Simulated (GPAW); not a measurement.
# AlPt (Pm-3m) in GPAW: reference runs

Aim: a first look at AlPt with PBE, on the cell as given and on a disturbed one.

All numbers are computed with GPAW 26.7.0; they aren't measurements. Logs are shortened: lines on timing, memory, paths and dates and some standing lists are left out, and cuts for length are marked. The log counts tension as positive stress, the text compression.

## (1) The crystal as given

It takes space group Pm-3m (No. 221, cubic). The conventional cell has a = 3.092 Å, b = 3.092 Å, c = 3.092 Å, α = 90.00°, β = 90.00°, γ = 90.00°. Pt (site symmetry m-3m) has 8 Al at 2.68 Å as nearest neighbours. Al (site symmetry m-3m) is surrounded by 8 Pt at 2.68 Å.

Measurements of this composition are mostly on another form, of space group No. 198.

## (2) Single point, PBE

run.py reads:

```python
from ase import Atoms
from ase.dft.bandgap import bandgap
from ase.io import write
from ase.units import Bohr, GPa
from gpaw import GPAW, PW
from gpaw.elf import elf_from_dft_calculation

atoms = Atoms(['Pt', 'Al'],
              cell=[[3.091546, 0.0, 0.0],
                    [0.0, 3.091546, 0.0],
                    [0.0, 0.0, 3.091546]],
              scaled_positions=[[0.5, 0.5, 0.5],
                                [0.0, 0.0, 0.0]],
              pbc=True)

calc = GPAW(mode=PW(600),
            xc='PBE',
            kpts={'size': (9, 9, 9), 'gamma': True},
            occupations={'name': 'fermi-dirac', 'width': 0.05},
            nbands=20,
            convergence={'density': 1e-05, 'energy': 1e-05},
            maxiter=150,
            txt='gpaw.txt')
atoms.calc = calc
energy = atoms.get_potential_energy()
forces = atoms.get_forces()
stress = atoms.get_stress()
calc.write('gs.gpw')
write('result.traj', atoms)
print(f'Energy: {energy:.6f} eV')
print('Forces (eV/A):')
print(forces.round(4))
print('Stress (GPa):', (stress / GPa).round(3))
print('Fermi level:', round(calc.get_fermi_level(), 4), 'eV')
print(f'Gap: {bandgap(calc)[0]:.4f} eV, direct: {bandgap(calc, direct=True)[0]:.4f} eV')

# fields on the real-space grid
write('density.cube', atoms, data=calc.get_pseudo_density() * Bohr**3)
write('potential.cube', atoms, data=calc.get_electrostatic_potential())
write('elf.cube', atoms, data=elf_from_dft_calculation(calc).data)
```

Potentials or basis: GPAW PAW data sets (gpaw-data 1.2.1), pw.

On the command line:

```bash
> OMP_NUM_THREADS=1 python run.py
```

gpaw.txt:

```text
__  _  _
 | _ |_)|_||  |
 |__||  | ||/\| - 26.7.0

Input parameters:
  mode=PW(ecut=600.0),
  convergence={'density': 1e-05, 'energy': 1e-05},
  kpts=MonkhorstPack(size=(9, 9, 9), gamma=True),
  maxiter=150,
  nbands=20,
  occupations=Occupations(name='fermi-dirac', width=0.05),
  xc=XC(name='PBE')

Diagonalizing LCAO Hamiltonian
Converting LCAO to pw mode
   .-------.
  /|       |
 * |       |
 | |  Pt   |
 | .-------.
 |/       /
 Al------*

Atoms  # Å, Bohr magnetons
|   | symbol |        x |        y |        z |    initial magnetic moments |
|---|--------|----------|----------|----------|-----------------------------|
| 0 |     Pt | 1.545773 | 1.545773 | 1.545773 | ( 0.0000,  0.0000,  0.0000) |
| 1 |     Al | 0.000000 | 0.000000 | 0.000000 | ( 0.0000,  0.0000,  0.0000) |

Unit cell  # Å
| periodic |        x |        y |        z |  lengths |    angles |
|----------|----------|----------|----------|----------|-----------|
|      yes | 3.091546 | 0.000000 | 0.000000 | 3.091546 | 90.000000 |
|      yes | 0.000000 | 3.091546 | 0.000000 | 3.091546 | 90.000000 |
|      yes | 0.000000 | 0.000000 | 3.091546 | 3.091546 | 90.000000 |

Number of symmetries: 48
Symmetry operations  # r_c * U_cc + t_c -> r_c
|    | kind |            matrix            |
|----|------|------------------------------|
|  0 |  E   |  1, 0, 0,  0, 1, 0,  0, 0, 1 |
|  1 |  σ   |  1, 0, 0,  0, 1, 0,  0, 0,-1 |
|  2 |  σ   |  1, 0, 0,  0, 0, 1,  0, 1, 0 |
|  3 |  C4  |  1, 0, 0,  0, 0, 1,  0,-1, 0 |
|  4 |  C4  |  1, 0, 0,  0, 0,-1,  0, 1, 0 |
|  5 |  σ   |  1, 0, 0,  0, 0,-1,  0,-1, 0 |
|  6 |  σ   |  1, 0, 0,  0,-1, 0,  0, 0, 1 |
|  7 |  C2  |  1, 0, 0,  0,-1, 0,  0, 0,-1 |
|  8 |  σ   |  0, 1, 0,  1, 0, 0,  0, 0, 1 |
|  9 |  C2  |  0, 1, 0,  1, 0, 0,  0, 0,-1 |
| 10 |  C3  |  0, 1, 0,  0, 0, 1,  1, 0, 0 |
| 11 |  S6  |  0, 1, 0,  0, 0, 1, -1, 0, 0 |
| 12 |  S6  |  0, 1, 0,  0, 0,-1,  1, 0, 0 |
| 13 |  C3  |  0, 1, 0,  0, 0,-1, -1, 0, 0 |
| 14 |  C4  |  0, 1, 0, -1, 0, 0,  0, 0, 1 |
| 15 |  S4  |  0, 1, 0, -1, 0, 0,  0, 0,-1 |
| 16 |  C3  |  0, 0, 1,  1, 0, 0,  0, 1, 0 |
| 17 |  S6  |  0, 0, 1,  1, 0, 0,  0,-1, 0 |
| 18 |  σ   |  0, 0, 1,  0, 1, 0,  1, 0, 0 |
| 19 |  C4  |  0, 0, 1,  0, 1, 0, -1, 0, 0 |
| 20 |  C2  |  0, 0, 1,  0,-1, 0,  1, 0, 0 |
| 21 |  S4  |  0, 0, 1,  0,-1, 0, -1, 0, 0 |
| 22 |  S6  |  0, 0, 1, -1, 0, 0,  0, 1, 0 |
| 23 |  C3  |  0, 0, 1, -1, 0, 0,  0,-1, 0 |
| 24 |  S6  |  0, 0,-1,  1, 0, 0,  0, 1, 0 |
| 25 |  C3  |  0, 0,-1,  1, 0, 0,  0,-1, 0 |
| 26 |  C4  |  0, 0,-1,  0, 1, 0,  1, 0, 0 |
| 27 |  σ   |  0, 0,-1,  0, 1, 0, -1, 0, 0 |
| 28 |  S4  |  0, 0,-1,  0,-1, 0,  1, 0, 0 |
| 29 |  C2  |  0, 0,-1,  0,-1, 0, -1, 0, 0 |
| 30 |  C3  |  0, 0,-1, -1, 0, 0,  0, 1, 0 |
| 31 |  S6  |  0, 0,-1, -1, 0, 0,  0,-1, 0 |
| 32 |  C4  |  0,-1, 0,  1, 0, 0,  0, 0, 1 |
| 33 |  S4  |  0,-1, 0,  1, 0, 0,  0, 0,-1 |
| 34 |  S6  |  0,-1, 0,  0, 0, 1,  1, 0, 0 |
| 35 |  C3  |  0,-1, 0,  0, 0, 1, -1, 0, 0 |
| 36 |  C3  |  0,-1, 0,  0, 0,-1,  1, 0, 0 |
| 37 |  S6  |  0,-1, 0,  0, 0,-1, -1, 0, 0 |
| 38 |  σ   |  0,-1, 0, -1, 0, 0,  0, 0, 1 |
| 39 |  C2  |  0,-1, 0, -1, 0, 0,  0, 0,-1 |
| 40 |  σ   | -1, 0, 0,  0, 1, 0,  0, 0, 1 |
| 41 |  C2  | -1, 0, 0,  0, 1, 0,  0, 0,-1 |
| 42 |  C2  | -1, 0, 0,  0, 0, 1,  0, 1, 0 |
| 43 |  S4  | -1, 0, 0,  0, 0, 1,  0,-1, 0 |
[... 64 lines left out ...]
      core: 2.26  # [Å]
    projectors
    | kind |    occ | energy [eV] | rcut [Å] |
    |------|--------|-------------|----------|
    |   6s |  1.000 |      -5.628 |    1.307 |
    |   5p |  6.000 |     -56.051 |    1.371 |
    |   6p |  0.000 |      -0.845 |    1.371 |
    |   5d |  9.000 |      -6.153 |    1.307 |
    |    s |        |      21.583 |    1.307 |
    |    d |        |      21.058 |    1.307 |

    Using partial waves for Pt as LCAO basis

  Al:
    name:    Aluminium
    Z:       13.0
    valence: 3
    core:    10
    charge:  0.0  # [|e|]
    compensation charges:
      type: gauss
      rc: 0.34  # [Å]
      lmax: 2
    cutoffs:
      filter: 1.91  # [Å]
      core: 2.36  # [Å]
    projectors
    | kind |    occ | energy [eV] | rcut [Å] |
    |------|--------|-------------|----------|
    |   3s |  2.000 |      -7.753 |    1.085 |
    |   3p |  1.000 |      -2.712 |    1.085 |
    |    s |        |      19.459 |    1.085 |
    |    p |        |      24.499 |    1.085 |
    |    d |        |       0.000 |    1.085 |

    Using partial waves for Al as LCAO basis

Reference energy: -506978.786032  # eV

eigensolver:
  PPCG
  Converge bands: occupied
  niter=2

density mixing:
  MSR1-Mixer
  Pratt-step length: 0.05
  Maximum mixing coefficient: 0.75
  Old densities: 10
  SVD Regularization: 0.005
  Good broyden scale: 1.0
  Trust region scale: 1.0
  Backstep threshold: 4.0
  History deletion threshold: 6.0
  Fourier metric: weight=20.0, sigma=0.015

occupation numbers:
  Fermi-Dirac:
    width: 0.0500  # eV

poisson solver:
  ecut: 4800.0  # eV

xc functional:
  name: PBE with 2 nearest neighbor stencil

convergence criteria:
- Maximum integral of absolute [dens]ity change: 1e-05 electrons / valence electron
- Maximum [total energy] change in last 3 cyles: 1e-05 eV / valence electron
- Maximum integral of absolute [eigenst]ate change: 4e-08 eV^2 / valence electron
maximum number of iterations: 150

SCF iterations
|iter     | |      energy | eigst |  dens |
|---------|-|-------------|-------|-------|
|iter:   1| |  -12.604825 | +0.34 |       |
|iter:   2| |  -12.426004 | -2.54 | -1.07 |
|iter:   3| |  -11.995896 | -1.94 | -1.13 |
|iter:   4| |  -11.982113 | -3.09 | -1.72 |
|iter:   5| |  -11.980685 | -3.24 | -2.01 |
|iter:   6| |  -11.981087 | -4.46 | -2.77 |
|iter:   7| |  -11.981139 | -5.25 | -3.33 |
|iter:   8| |  -11.981139c| -7.22 | -4.04 |
|iter:   9| |  -11.981138c| -7.49c| -4.36 |
|iter:  10| |  -11.981138c| -8.84c| -5.80c|

Converged in 10 steps
Energy contributions relative to reference atoms: (reference = -506978.786032)

Energy contributions:
  Kinetic:          -2.395858
  Coulomb:           2.119638
  Zero:             -0.506747
  External:          0.000000
  Xc:              -11.194540
  Entropy:          -0.007262
  Spinorbit:         0.000000
  ----------------------------
  Free energy:     -11.984769
  Extrapolated:    -11.981138

dipole moment: (-5.277117, -5.277117, -5.277117)  # |e|*Ang

Fermi level: 10.686
Eigenvalues  # (at kpt = [0.000, 0.000, 0.000])
| band index |      eig [eV] | occ [0-2] |
|------------|---------------|-----------|
|          0 |       -42.435 |     2.000 |
|          1 |       -42.435 |     2.000 |
|          2 |       -42.435 |     2.000 |
|          3 |        -0.762 |     2.000 |
|          4 |         5.176 |     2.000 |
|          5 |         5.176 |     2.000 |
[... 9 lines left out ...]
|         15 |        28.861 |     0.000 |
|         16 |        28.861 |     0.000 |
|        ... |               |           |
|         19 |        29.951 |     0.000 |

No gap
No difference between direct/indirect transitions

Forces  # eV/Ang
|       x |       y |       z |
|---------|---------|---------|
| 0.00000 | 0.00000 | 0.00000 |  # Pt   0
| 0.00000 | 0.00000 | 0.00000 |  # Al   1

Stress tensor  # eV/Ang^3
|         x |         y |         z |
|-----------|-----------|-----------|
| -0.001427 | -0.000000 |  0.000000 |
| -0.000000 | -0.001427 |  0.000000 |
|  0.000000 |  0.000000 | -0.001427 |

# Writing to gs.gpw (mode='')
```

It took 13 s on 1 thread of Intel Xeon Platinum 8375C at 2.90GHz (Ice Lake), shared host; peak memory 0.14 GiB.

Results:

```
Free energy            : -11.9848 eV
Pressure               : 0.2 GPa
Band gap on the k mesh : none (metal or under the smearing width)
```

Levels at points of the mesh, in eV from the Fermi level:
```tsv
k point	band 5	band 6	band 7	band 8	band 9	band 10	band 11	band 12	band 13	band 14
(0.00, 0.00, 0.00)	-5.51	-5.51	-2.57	-2.57	-2.57	3.94	3.94	3.94	9.04	9.04
```

## (3) Single point, PBE (atoms moved at random, drawn with an rms of 0.05 Å)

run.py, as its differences from that of step 2:

```diff
@@ -3,5 +3,4 @@
 from ase.io import write
-from ase.units import Bohr, GPa
+from ase.units import GPa
 from gpaw import GPAW, PW
-from gpaw.elf import elf_from_dft_calculation
 
@@ -11,4 +10,4 @@
                     [0.0, 0.0, 3.091546]],
-              scaled_positions=[[0.5, 0.5, 0.5],
-                                [0.0, 0.0, 0.0]],
+              scaled_positions=[[0.506285, 0.519695, 0.490674],
+                                [-0.000984, -0.005282, 0.003854]],
               pbc=True)
@@ -35,6 +34 @@
 print(f'Gap: {bandgap(calc)[0]:.4f} eV, direct: {bandgap(calc, direct=True)[0]:.4f} eV')
-
-# fields on the real-space grid
-write('density.cube', atoms, data=calc.get_pseudo_density() * Bohr**3)
-write('potential.cube', atoms, data=calc.get_electrostatic_potential())
-write('elf.cube', atoms, data=elf_from_dft_calculation(calc).data)
```

Potentials or basis: GPAW PAW data sets (gpaw-data 1.2.1), pw.

On the command line:

```bash
> OMP_NUM_THREADS=1 python run.py
```

It took 1.8 min on 1 thread of Intel Xeon Platinum 8375C at 2.90GHz (Ice Lake), shared host; peak memory 0.33 GiB.

Results (log left out):

| Item | Value |
| --- | --- |
| Free energy | -11.9688 eV |
| Pressure | 0.7 GPa |
| Largest force | 0.358 eV/Å |
| Band gap on the k mesh | none (metal or under the smearing width) |

Forces in eV/Å, atoms in the order of the input:
```
Pt  -0.091 -0.305  0.164
Al   0.091  0.305 -0.164
```

Stress tensor (GPa, compression positive):
```
 0.84  0.22 -0.12
 0.22  0.59 -0.40
-0.12 -0.40  0.78
```

Levels at points of the mesh, in eV from the Fermi level:
```
           k point  band 7  band 8  band 9  band 10  band 11  band 12  band 13  band 14
(0.00, 0.00, 0.00)   -2.59   -2.58   -2.57     3.95     3.95     3.96     9.04     9.06
```

Spin-orbit coupling is left out, which matters for the levels of Pt.
